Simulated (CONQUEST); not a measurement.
The system is MnAu.

```
Au Mn
1.0
     3.20776    0.00000    0.00000
     0.00000    3.20776    0.00000
     0.00000    0.00000    3.20776
Au Mn
1 1
Direct
  0.97845 0.99638 0.00064
  0.49863 0.51444 0.49955
```

The cell comes from a database or a generator and needn't be the stable form of this composition.

The cell isn't the ideal one: atoms moved at random, drawn with an rms of 0.05 Å.

Base run:

```yaml
Program: CONQUEST 1.3
Functional: PBE
Potentials_or_basis: PseudoDojo NC PBE, DZP, grid cutoff 150 Ha
k_mesh: 8 × 8 × 8
Occupations: fermi-dirac, width 0.05 eV
Spin: collinear spin, ferromagnetic start
Starting_moments: "[0.0, 4.0] μB"
```

Its results: band gap on the k mesh none (metal or under the smearing width); pressure 2.7 GPa; net moment 4.13 μB per cell; site moments Au -0.14; Mn +4.27 μB; largest force 0.425 eV/Å.

Task: The run is repeated on the same cell with these changes: functional from PBE to PBEsol; potentials or basis from PseudoDojo NC PBE, DZP, grid cutoff 150 Ha to PseudoDojo NC PBEsol, DZP, grid cutoff 150 Ha. What comes out?

Result: Band gap on the k mesh none (metal or under the smearing width); pressure -4.0 GPa; net moment 4.11 μB per cell; site moments Au -0.12; Mn +4.23 μB; largest force 0.386 eV/Å.

Caveats: moments can come out somewhat high in this basis; the basis of atomic orbitals isn't converged, which shifts pressures, moduli and gaps.

Wall times: PBEsol single point, 2.3 min on one thread of Intel Xeon 6975P-C (Granite Rapids); PBE single point, 2.5 min on one thread of AMD EPYC 9B14 (Zen 4). Launch command: `OMP_NUM_THREADS=1 Conquest`. The times give a sense of scale, and aren't a controlled comparison. The hosts were shared with other jobs.
